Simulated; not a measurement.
TiPd under changes of volume

One of the cells (15.313 Å³/atom); the others are scaled copies at fixed shape and fractional positions:

```xyz
2
Lattice="2.8147 0.0000 0.0000 0.0000 2.8147 0.0000 0.0000 0.0000 3.8658" Properties=species:S:1:pos:R:3 pbc="T T T"
Pd    1.4074    1.4074    1.9329
Ti    0.0000    0.0000    0.0000
```

The cell comes from a database or a generator and needn't be the stable form of this composition.

* Program: an electronic-structure code
* Functional: r2SCAN
* Potentials or basis: all-electron LAPW, scalar-relativistic
* Cutoff: 253 eV (chosen from the basis error)
* Basis error allowed: 0.001 eV/atom
* k mesh: 9 × 9 × 7
* Occupations: fermi-dirac, width 0.05 eV
* Spin: no spin polarisation

```csv
volume (Å³/atom),energy over the lowest point (meV/atom),pressure (GPa)
14.395,31.09,11.8
14.701,12.97,7.4
15.007,2.87,3.4
15.313,0.00,-0.2
15.620,?,?
15.926,12.96,-6.3
16.232,27.49,-8.8
```

**Question.** What does the run at 15.620 Å³/atom give?

**Answer.** Energy over the lowest point 3.59 meV/atom; pressure -3.4 GPa.

Worked out: A Birch-Murnaghan fit of order 3 (a polynomial in V^(-2/3)) to the other rows has its minimum at 15.29 Å³/atom with B0 = V·E''(V) = 170 GPa and B' = 4.5 at fixed shape and positions, which overstates the stiffness. It gives 3.59 meV/atom at 15.620 Å³/atom, against the run's 3.59, and -dE/dV = -3.4 GPa, against -3.4.

Energies are extrapolated to zero smearing.

Run times: 7 timed runs behind this (r2SCAN single point; inputs of 2 atoms) needed 24 to 29 s of wall time each (median 26 s), on one thread of Intel Xeon at 2.7 GHz. Launch command: `dft run input.yaml --threads 1 --pin off --max-ram 3072MiB --backend cpu --events-out ev --progress --plain --runs-dir out`. The hosts were shared, so the times are rough. The program was a development build.
